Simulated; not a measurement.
# Nuclear-site quantities of YTe as the cell is scaled

```yaml
crystal:
  lattice:
    - [0.00000, 3.04750, 3.04750]
    - [3.04750, 0.00000, 3.04750]
    - [3.04750, 3.04750, 0.00000]
  atoms:
    - { symbol: Y, position: [0.00000, 0.00000, 0.00000] }
    - { symbol: Te, position: [0.50000, 0.50000, 0.50000] }
```

Atoms are numbered in the order listed.

The conventional cell has a = 6.095 Å, b = 6.095 Å, c = 6.095 Å, α = 90.00°, β = 90.00°, γ = 90.00°. Around Y (atom 1) lie 6 Te at 3.05 Å. Around Te (atom 2) lie 6 Y at 3.05 Å.

The cell is COD entry 9008769, as deposited and not checked against the literature; nothing was relaxed.

Spin polarisation is left out, and whether a magnetic state lies lower isn't shown here.

No spin–orbit coupling, which matters for the heavy atoms here.

Theory: DFT, PBE, all-electron PAW with datasets made for the crystal, scalar-relativistic.

Sampling and basis: a Γ-centred 12×12×12 k mesh, Fermi–Dirac smearing of 0.05 eV, cutoff 240 eV (chosen by the program for this cell), no spin polarisation.

The contact density is the mean electron density over the nuclear volume; its changes set Mössbauer isomer shifts. Changes below are taken from the unscaled cell, where it is 443953 e/Å³ at Y1, 1.46854e+06 e/Å³ at Te2.

The datasets are made afresh for each cell, so very small changes are uncertain. Scalar relativity leaves out the p1/2 density at heavy nuclei.

(1) Does compression raise or lower the contact density at Te2?

(2) Tabulate the changes with volume.

Results:

(1) It lowers it, by 3.35 e/Å³ over the whole range.

(2) 
```csv
V/V(cell),P (GPa),Δρ(0) Y1 (e/Å³),Δρ(0) Te2 (e/Å³)
0.9405,7.5,0.49,-1.45
1.0000,2.4,0.00,0.00
1.0600,-1.3,-0.46,1.90
```

Timing: 3 timed runs behind this (inputs of 2 atoms) needed 13 to 20 s of wall time each, on one thread (processor not recorded). Launch command: `dft run input.yaml --threads 1 --pin off --max-ram 2048MiB --backend cpu --events-out ev --progress --plain --runs-dir out`. The program was a development build.
